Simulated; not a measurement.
A 5-atom cell of SrHfO3 (Pm-3m) from a materials database: a field-response calculation (clamped ions) in a PAW code (PBE). The geometry is the r2SCAN minimum.

```yaml
crystal:
  lattice:
    - [4.1180609414, 0.0, 0.0]
    - [0.0, 4.1180609414, 0.0]
    - [0.0, 0.0, 4.1180609414]
  atoms:
    - { symbol: Sr, position: [0.5, 0.5, 0.5] }
    - { symbol: Hf, position: [0.0, 0.0, 0.0] }
    - { symbol: O, position: [0.0, 0.5, 0.0] }
    - { symbol: O, position: [0.0, 0.0, 0.5] }
    - { symbol: O, position: [0.5, 0.0, 0.0] }
kpoints:
  mp_grid: { grid: [6, 6, 6] }
hamiltonian:
  xc: pbe
scf:
  occupations: { method: fixed }
dielectric: {}
```

Some lines of the output have been replaced by numbered gaps.
```
Functional definition: PBE
Crystal: 5 atoms, lattice volume = 69.836 Å³
Basis set: ecut = 420 eV, 1357 PW (Γ)
[1]
Symmetry: 48 space group operations
[2]
Free energy (F): -20976.924079 eV
Fermi energy:    10.948006 eV
  ε∞ (high-frequency dielectric tensor):
[3]
  Born effective charges Z* (e; rows j = field, columns β = displacement):
    site 0:
[4]
    site 1:
[5]
    site 2:
[6]
    site 3:
[7]
    site 4:
[8]
  ε∞ is read to err by 1.3e-2, Z* by 3.0e-2 e
```

Question: What stood in the gaps? They hold the Born charges, ε∞ (with the ionic part, where printed), the band count, the count of irreducible k points.

Answer:
```
[1]
Bands: 33, of which v1, the nominal top of the filled ones, is band 27 counted from 1 (26 counted from 0)
[2]
k-points: 40 of 216 (irreducible under 8 space group operations, time reversal used)
[3]
        4.393195     0.000000     0.000000
        0.000000     4.393195     0.000000
        0.000000     0.000000     4.393195
[4]
         2.58958    0.00000    0.00000
         0.00000    2.58958    0.00000
         0.00000    0.00000    2.58958
[5]
         5.73831    0.00000    0.00000
         0.00000    5.73831    0.00000
         0.00000    0.00000    5.73831
[6]
        -1.85406    0.00000    0.00000
         0.00000   -4.61977    0.00000
         0.00000    0.00000   -1.85406
[7]
        -1.85406    0.00000    0.00000
         0.00000   -1.85406    0.00000
         0.00000    0.00000   -4.61977
[8]
        -4.61977    0.00000    0.00000
         0.00000   -1.85406    0.00000
         0.00000    0.00000   -1.85406
```

Command: `dft run input.yaml --threads 2 --pin off --max-ram 29491MiB --backend cpu --events-out ev --progress --plain --runs-dir out`. Wall time 26 s on 2 threads of AMD EPYC 7R13 Processor (Zen 3) (shared host), load about 0.9 per core; peak host memory 0.8 GiB.

The values are computed, spin-unpolarised, and not measurements.

No spin-orbit coupling is included; it can move band edges with weight on the heavy atoms by tenths of an eV.
